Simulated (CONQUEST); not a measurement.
MoS2, a slab with vacuum:

```
CELL_PARAMETERS angstrom
3.18454 0.00000 0.00000
0.00000 5.51579 0.00000
0.00000 0.00000 21.67053
ATOMIC_POSITIONS crystal
Mo 0.00000 0.66667 0.14884
Mo 0.50000 0.16667 0.14884
Mo 0.00000 0.33333 0.85116
Mo 0.50000 0.83333 0.85116
S 0.00000 0.33333 0.22037
S 0.50000 0.83333 0.22037
S 0.00000 0.66667 0.92275
S 0.50000 0.16667 0.92275
S 0.00000 0.33333 0.07725
S 0.50000 0.83333 0.07725
S 0.00000 0.66667 0.77963
S 0.50000 0.16667 0.77963
```

```yaml
Program: CONQUEST 1.3
Task: single point
Functional: PBE
Potentials_or_basis: PseudoDojo NC PBE, DZP, grid cutoff 120 Ha
k_mesh: 8 × 5 × 2
Occupations: fermi-dirac, width 0.05 eV
Spin: no spin polarisation
```

On this cell: largest force 0.610 eV/Å; band gap on the k mesh 1.29 eV.

The same run follows on a disturbed copy (atoms moved at random, drawn with an rms of 0.05 Å):

```
Mo S
1.0
     3.18454    0.00000    0.00000
     0.00000    5.51579    0.00000
     0.00000    0.00000   21.67053
Mo S
4 8
Direct
  0.49632 0.17192 0.14909
  0.99632 0.67192 0.14909
  0.00585 0.33895 0.85154
  0.50585 0.83895 0.85154
  0.01229 0.33532 0.22157
  0.51229 0.83532 0.22157
  0.00052 0.66577 0.92268
  0.50052 0.16577 0.92268
  0.01114 0.32554 0.07630
  0.51114 0.82554 0.07630
  0.48847 0.16449 0.78160
  0.98847 0.66449 0.78160
```

Question: What does the disturbed cell give?

Answer: The energy moves by +18.4 meV/atom; largest force 1.559 eV/Å; band gap on the k mesh 1.24 eV.

Forces in eV/Å, atoms in the order of the input:
```
Mo   0.988 -0.891 -0.047
Mo   0.988 -0.891 -0.047
Mo  -0.782 -0.884  0.488
Mo  -0.782 -0.884  0.488
S   -0.505  0.221  0.222
S   -0.505  0.221  0.222
S    0.199  0.390  0.865
S    0.199  0.390  0.865
S   -0.504  0.672 -0.154
S   -0.504  0.672 -0.154
S    0.595  0.475 -1.360
S    0.595  0.475 -1.360
```

Stress tensor (GPa, compression positive):
```
 1.69 -0.51 -0.48
-0.51  1.76 -0.67
-0.48 -0.67  3.39
```

Caveats: the box holds several primitive cells, so bands are folded and the points are those of the box's own zone; the basis of atomic orbitals isn't converged, which shifts pressures, moduli and gaps.

A k mesh can miss the band edges.

Of two timed runs behind this (PBE single point), the shorter needed 7.9 min of wall time and the longer 8.9 min, on one thread of AMD EPYC 7R43 (Zen 3). Launch command: `OMP_NUM_THREADS=1 Conquest`. The hosts were shared, so the times are rough.
